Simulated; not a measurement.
# YPO4 (Xenotime-(Y)): properties at the relaxed cell

One table from this session's results is given with a row withheld; the runs are named, their logs left out.

Program: an electronic-structure code. Level of theory: DFT PBE, scalar-relativistic, plane waves, PAW. These are calculated values, not measurements.

1 further run of the same task is left out (set aside as unsound or not needed).

## Starting point

Symmetry: I4_1/amd, No. 141, tetragonal system. The conventional cell has a = 6.976 Å, b = 6.976 Å, c = 6.054 Å, α = 90.00°, β = 90.00°, γ = 90.00°. Y (site symmetry -4m2) is surrounded by 8 O at 2.34 to 2.39 Å. Around P (site symmetry -4m2) lie 4 O at 1.56 Å. O (site symmetry m) is surrounded by 1 P at 1.56 Å.

As a file:

```cif
data_structure
_symmetry_space_group_name_H-M 'I4_1/amd:1'
_symmetry_Int_Tables_number 141
_cell_length_a 6.9755
_cell_length_b 6.9755
_cell_length_c 6.0543
_cell_angle_alpha 90.000
_cell_angle_beta 90.000
_cell_angle_gamma 90.000
_cell_volume 294.59
loop_
_atom_site_label
_atom_site_type_symbol
_atom_site_symmetry_multiplicity
_atom_site_Wyckoff_symbol
_atom_site_fract_x
_atom_site_fract_y
_atom_site_fract_z
_atom_site_occupancy
Y1 Y 4 a 0.00000 0.50000 0.25000 1
P1 P 4 b 0.00000 0.00000 0.50000 1
O1 O 16 h 0.50000 0.32587 0.83925 1
```

This cell was relaxed beforehand with the same method: volume 12.27 Å³/atom, gap on the mesh 5.90 eV.

Set-up of the first run:

Contents of input.yaml:

```yaml
crystal:
  lattice:
    - [-3.4525296284, 3.4525296284, 2.9965663474]
    - [3.4525296284, -3.4525296284, 2.9965663474]
    - [3.4525296284, 3.4525296284, -2.9965663474]
  atoms:
    - { symbol: "Y", position: [0.75, 0.25, 0.5] }
    - { symbol: "Y", position: [0.0, 0.0, 0.0] }
    - { symbol: P, position: [0.5, 0.5, 0.0] }
    - { symbol: P, position: [0.25, 0.75, 0.5] }
    - { symbol: O, position: [0.1651241208, 0.3392509421, 0.8258731787] }
    - { symbol: O, position: [0.0892509421, 0.7633777633, 0.6741268213] }
    - { symbol: O, position: [0.5133777633, 0.3392509421, 0.1741268213] }
    - { symbol: O, position: [0.0892509421, 0.4151241208, 0.3258731787] }
    - { symbol: O, position: [0.5848758792, 0.9107490579, 0.6741268213] }
    - { symbol: O, position: [0.6607490579, 0.8348758792, 0.1741268213] }
    - { symbol: O, position: [0.2366222367, 0.9107490579, 0.3258731787] }
    - { symbol: O, position: [0.6607490579, 0.4866222367, 0.8258731787] }
basis:
  ecutwfc: 420
kpoints:
  mp_grid: { grid: [6, 6, 6] }
hamiltonian:
  xc: pbe
scf:
  occupations: { method: gaussian, width: 0.02 }
output:
  forces: true
  stress: true
  eigenvalues: true
relax:
  adjacent_minimum: "off"
  f_tol: 0.01
  max_steps: 30
  cell: { stress_tol: 0.1, fix: [volume] }
```

Launch:

```console
dft run input.yaml --threads 4 --pin off --max-ram 10240MiB --backend cpu --events-out ev --progress --plain --runs-dir out
```

Steps of the session up to this table: Volume × 0.97; Volume × 1.03; Volume × 0.94; Volume × 1.06; The cell scaled to 0.91 of its volume; Volume × 1.10; Volume × 0.88.

One of the session's tables, all rows but one given; the rest of the session is left out.

It belongs to the step «Energy against volume». 

| volume (Å³/atom) | energy above the lowest point (meV/atom) | pressure (GPa) | gap on the mesh (eV) |
| --- | --- | --- | --- |
| 10.802 | 93.8 | 23.43 | 6.45 |
| 11.170 | 49.0 | 15.79 | 6.31 |
| 11.538 | 20.2 | 9.44 | 6.16 |
| 11.906 | 4.7 | 4.24 | 6.03 |
| 12.275 | 0.0 | 0.01 | 5.90 |
| 12.643 | 4.0 | -3.36 | 5.74 |
| 13.011 | ? | ? | ? |
| 13.502 | 36.9 | -8.41 | 5.32 |

Estimate the missing values for volume (Å³/atom) = 13.011.

Worked estimate for «energy above the lowest point (meV/atom)». A straight line through the neighbours (12.643, 4.0) and (13.502, 36.9) gives 4.0 + (36.9 − 4.0) × (13.011 − 12.643) / (13.502 − 12.643) = 18.1; a parabola fitted to 3 rows on both sides gives 14.1.

The run gave: energy above the lowest point (meV/atom): 14.7; pressure (GPa): -5.96; gap on the mesh (eV): 5.55. In «energy above the lowest point (meV/atom)» the line misses by +3.4 and the parabola by -0.6.

Wall times with 12 atoms in the input, where recorded: PBE fixed-volume relaxation (7 runs), 8.4 to 12 s each on 4 threads of Intel Xeon 6975P-C (Granite Rapids); PBE cell relaxation, 39 s on 4 threads of Arm Neoverse V1. This isn't a like-for-like benchmark. The hosts were shared, so the times are rough. The program was a development build.
